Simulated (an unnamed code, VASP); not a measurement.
**One calculation of MgSi, two programs**

```
Mg Si
1.0
     2.98619    0.00000    0.00000
     0.00000    2.98619    0.00000
     0.00000    0.00000    4.45940
Mg Si
1 1
Direct
  0.00000 0.00000 0.00000
  0.50000 0.50000 0.50000
```

Alike in both runs: task single point; functional PBEsol; k mesh 14 × 14 × 10; occupations gaussian, width 0.1 eV; no spin polarisation.

```csv
,VASP,unnamed code
version,VASP 6.6.1,unnamed code
potentials or method,"VASP PAW PBE potentials, release 64 (Mg, Si)","scalar-relativistic, plane waves, PAW"
plane-wave cutoff (eV),520,420
valence electrons in the cell,6,14
```

|  | VASP | unnamed code | unnamed code less VASP |
| --- | --- | --- | --- |
| gap on the k mesh at the Fermi level (eV) | none | none | - |
| pressure (GPa) | -7.6 | -7.6 | +0.06 |
| largest component of the traceless stress (GPa) | 3.46 | 3.44 | -0.025 |

A gap of «none» marks a metal or a gap that the smearing closes. With one functional, cell and mesh, what is left measures potentials, basis and numerics. The two sets of potentials don't hold the same shells in valence.

Caveats: the PAW data sets were made with another functional, which shifts forces and pressure a little (VASP).

Run times:

|  | VASP | unnamed code |
| --- | --- | --- |
| wall time | not given | 14 s |
| run on | 1 core | 1 thread |
| processor | Intel Xeon Platinum 8259CL (Skylake/Cascade Lake) | not recorded |
| launch command | `mpirun -np 1 vasp_std > vasp.out` | `dft run input.yaml --threads 1 --pin off --max-ram 1331MiB --backend cpu --events-out ev --progress --plain --runs-dir out` |

Each run was timed once on a shared host, so it is rough. A run may also have computed things that aren't shown. The unnamed code was a development build. These times show the scale of the cost.
